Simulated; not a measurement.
Take a crystal in which Cl has been replaced by Br on all its sites, with the cell rescaled by a rough guess (in some cases also distorted within its space group) and nothing relaxed:

```
H Br
1.0
     3.14859   -2.73130    0.00000
     3.14859    2.73130    0.00000
     0.00000    0.00000    5.80855
H Br
2 2
Direct
  0.91900 0.08100 0.83000
  0.08100 0.91900 0.33000
  0.75000 0.25000 0.00000
  0.25000 0.75000 0.50000
```

All numbers below come from an electronic-structure code, DFT PBE, scalar-relativistic, plane waves, PAW.

Settings: cutoff 420 eV, Γ-centred mesh 6×6×4 on the computed 4-atom cell, Gaussian smearing of 0.02 eV; no spin polarisation.

(1) What pressure does the cell carry?

(2) Is it a metal on this mesh?

(3) What is its energy against the elements in their standard states?

The cell holds molecules, and where no dispersion correction was added their binding is poorly described.

## Answers

(1) The pressure is 4.3 GPa (positive in compression), so the cell would expand.

(2) No: the gap is 4.87 eV, the least direct gap 4.87 eV.

(3) -0.182 eV/atom at this unrelaxed geometry, with the elements in the same functional.

Time and hardware: 3 timed runs behind this (inputs of 2 to 4 atoms) took 4.1 to 11 s of wall time each, on one thread (processor not recorded). For example: PBE single point, 5 s. The program was a development build.
